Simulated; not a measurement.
Runs of the program on AgCl (Chlorargyrite). Symmetry: Fm-3m, No. 225, cubic system. The conventional cell has a = 5.470 Å, b = 5.470 Å, c = 5.470 Å, α = 90.00°, β = 90.00°, γ = 90.00°. Around Ag (site symmetry m-3m) lie 6 Cl at 2.73 Å. Cl (site symmetry m-3m) has 6 Ag at 2.73 Å as nearest neighbours.

```tsv
task	level	potentials or basis	k mesh	cutoff (eV)	smearing	basis error allowed	gap on the mesh (eV)	pressure (GPa)
band structure	r2SCAN	all-electron LAPW, scalar-relativistic	8 × 8 × 8	217	fermi-dirac 0.05 eV	0.001 eV/atom	1.48	2.3
single point	LDA	all-electron LAPW, scalar-relativistic	8 × 8 × 8	217	gaussian 0.02 eV	0.001 eV/atom	0.61	-3.8
band structure	LDA	all-electron LAPW, scalar-relativistic	8 × 8 × 8	217	fermi-dirac 0.05 eV	0.001 eV/atom	0.61	-3.8
single point	PBE	all-electron LAPW, scalar-relativistic	5 × 5 × 5	217	fermi-dirac 0.03 eV	0.001 eV/atom	(b)	4.0
single point	HSE06	all-electron PAW datasets made for the crystal	6 × 6 × 6	290	fermi-dirac 0.05 eV	-	2.40	-
single point	PBE0	all-electron PAW datasets made for the crystal	6 × 6 × 6	290	fermi-dirac 0.05 eV	-	(a)	-
phonons	PBE	all-electron LAPW, scalar-relativistic	8 × 8 × 8	231	fermi-dirac 0.05 eV	0.001 eV/atom	0.91	-
```

Alike in all rows: no spin polarisation; cell as given.

Question: Fill in the values left out.

Answer: (a) 3.10; (b) 1.06.

Caveats: an odd mesh through Γ misses points on the zone boundary, where band edges often lie (some runs).

A k mesh can miss the band edges, and the runs leave out spin-orbit coupling on Ag.

Not every run made on this cell is shown here.

Wall times: PBE single point (2 atoms), 3.3 s; LDA single point (2 atoms), 5.7 s; r2SCAN band structure (2 atoms), 10 s; LDA band structure (2 atoms), 12 s; PBE phonon run, 33 s; PBE0 single point (2 atoms), 7.2 min; HSE06 single point (2 atoms), 7.7 min. They ran on one thread of AMD EPYC 7R43 (Zen 3) or Arm Neoverse V1. The times give a sense of scale, and aren't a controlled comparison. The hosts were shared, and the program was a development build.
